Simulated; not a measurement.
The system is LiB.

```xyz
4
Lattice="4.0097 0.0000 0.0000 -2.0049 3.4725 0.0000 0.0000 0.0000 3.0954" Properties=species:S:1:pos:R:3 pbc="T T T"
B     0.0000    0.0000    2.3215
B     0.0000    0.0000    0.7738
Li    2.0049    1.1575    2.3215
Li    0.0000    2.3150    0.7738
```

The cell comes from a database or a generator and needn't be the stable form of this composition.

- Program: an electronic-structure code
- Task: single point
- Functional: PBE
- Potentials or basis: built-in PAW
- Cutoff: 420 eV (not typed: the program's choice for these potentials)
- k mesh: 8 × 8 × 9
- Occupations: fermi-dirac, width 0.05 eV
- Spin: no spin polarisation

On this cell: pressure 1.0 GPa; largest force under 0.003 eV/Å; band gap on the k mesh none (metal or under the smearing width).

The same run follows on a disturbed copy (atoms moved at random, drawn with an rms of 0.05 Å):

```xyz
4
Lattice="4.0097 0.0000 0.0000 -2.0049 3.4725 0.0000 0.0000 0.0000 3.0954" Properties=species:S:1:pos:R:3 pbc="T T T"
B     0.0005    0.0296    2.3384
B    -0.0040   -0.0413    0.7559
Li    1.9571    1.1635    2.3219
Li    0.0066    2.2976    0.7653
```

Q: What does the disturbed cell give?

A: The energy (extrapolated to zero smearing) moves by +9.5 meV/atom; pressure 1.1 GPa; largest force 1.412 eV/Å; band gap on the k mesh none (metal or under the smearing width).

Forces on the atoms (eV/Å):
```
B   -0.149 -0.289 -1.374
B    0.050  0.282  1.375
Li   0.179  0.055  0.023
Li  -0.080 -0.048 -0.024
```

Stress tensor (GPa, compression positive):
```
 1.00  0.08 -0.03
 0.08 -1.09 -0.33
-0.03 -0.33  3.53
```

Cost: of two timed runs behind this (PBE single point; inputs of 4 atoms), the shorter took 1.1 s of wall time and the longer 6.9 s, on 2 threads of Intel Xeon at 2.7 GHz. Launch command: `dft run input.yaml --threads 2 --pin off --max-ram 5120MiB --backend cpu --events-out ev --progress --plain --runs-dir out`. The hosts were shared, so the times are rough. The program was a development build.
